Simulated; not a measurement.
Input of a run:

Contents of input.yaml:

```yaml
crystal:
  lattice:
    - [3.3770702812, 0.0, 0.0]
    - [-1.6885351406, 2.9246286539, 0.0]
    - [0.0, 0.0, 4.09568486]
  atoms:
    - { symbol: Rh, position: [0.337801, 0.68583, 0.261079] }
    - { symbol: Rh, position: [0.667895, 0.332889, 0.751713] }
    - { symbol: B, position: [-0.002308, 0.006068, 0.491808] }
    - { symbol: B, position: [-0.000334, 0.00782, -0.001832] }
hamiltonian:
  xc: pbe
  pseudopotentials: { kind: paw }
kpoints:
  mp_grid: { grid: [9, 9, 7] }
scf:
  occupations: { method: fermi_dirac, width: 0.05 }
output:
  forces: true
  stress: true
  eigenvalues: true
```

Potentials or basis: built-in PAW.

The run is started by

```console
$ dft run input.yaml --threads 2 --pin off --max-ram 5120MiB --backend cpu --events-out ev --progress --plain --runs-dir out
```

Task: Estimate the largest force.

Result: 0.933 eV/Å.

Task: Estimate the pressure.

Result: 3.8 GPa.

Task: Estimate the band gap on the k mesh.

Result: None (metal or under the smearing width).

Stress tensor (GPa, compression positive):
```
 3.12  0.21 -0.04
 0.21  4.03  0.38
-0.04  0.38  4.34
```

The PBE single point behind this (4 atoms in its input) took 11 s of wall time on 2 threads of Arm Neoverse V1, with a peak memory of 0.51 GiB. The host was shared, and the program was a development build.
